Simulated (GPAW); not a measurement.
The system is CuO.

```xyz
4
Lattice="1.9910 -2.1536 0.0000 1.9910 2.1536 0.0000 0.0000 0.0000 5.1559" Properties=species:S:1:pos:R:3 pbc="T T T"
Cu    0.9955   -1.0768    0.0000
Cu    0.9955    1.0768    2.5780
O     1.9910    0.0000    1.2890
O     1.9910    0.0000    3.8669
```

Measurements of this composition are mostly on another form, of space group No. 15.

- Program: GPAW 26.7.0
- Task: relaxation of cell and atoms
- Functional: PBEsol
- Potentials or basis: PAW data sets generated in the run's folder for this functional
- Cutoff: 800 eV
- Basis: pw
- k mesh: 6 × 6 × 4
- Occupations: fermi-dirac, width 0.05 eV
- Spin: no spin polarisation

At the start: pressure -3.7 GPa; volume 11.05 Å³/atom.

Q: How do energy, volume and symmetry change on relaxing?

A: Over 17 steps the energy falls by 2.9 meV/atom and the volume is 10.81 Å³/atom (-2.2 %); space group P4_2/mmc (No. 131, to 0.05 Å).

Step by step:
```
step  energy change (eV)  largest force (eV/Å)  pressure (GPa)  volume (Å³)
   1              0.0000                0.0000           -3.73        44.21
   2             -0.0022                0.0000           -3.29        44.09
   3             -0.0077                0.0000            0.11        43.22
   4             -0.0078                0.0000            0.01        43.24
   5             -0.0084                0.0001           -0.28        43.30
   6             -0.0087                0.0001           -0.43        43.31
   7             -0.0088                0.0002           -0.34        43.25
   8             -0.0085                0.0002           -0.09        43.17
   9             -0.0084                0.0001            0.07        43.13
  10             -0.0083                0.0000            0.17        43.11
  11             -0.0083                0.0002            0.33        43.08
  12             -0.0084                0.0007            0.57        43.04
  13             -0.0087                0.0016            0.82        43.02
  14             -0.0096                0.0028            0.90        43.05
  15             -0.0108                0.0032            0.56        43.15
  16             -0.0114                0.0022            0.20        43.22
  17             -0.0115                0.0012            0.03        43.26
```

Final structure:
```
Cu O
1.0
     2.05433   -2.05155    0.00000
     2.05433    2.05155    0.00000
     0.00000    0.00000    5.13191
Cu O
2 2
Direct
  0.50000 0.00000 0.00000
  0.00000 0.50000 0.50000
  0.50000 0.50000 0.24999
  0.50000 0.50000 0.75001
```

Caveat: with this Cu data set, volumes or pressures lay over 1.5 % or 2 GPa off other programs in two to four cells of ten; the real-space grid changes only in steps as the cell moves; the run has no spin polarisation.

The PBEsol cell relaxation behind this (4 atoms in its input) took 9.6 min on one thread of Intel Xeon 6975P-C (Granite Rapids). The host was shared, so the time is rough.
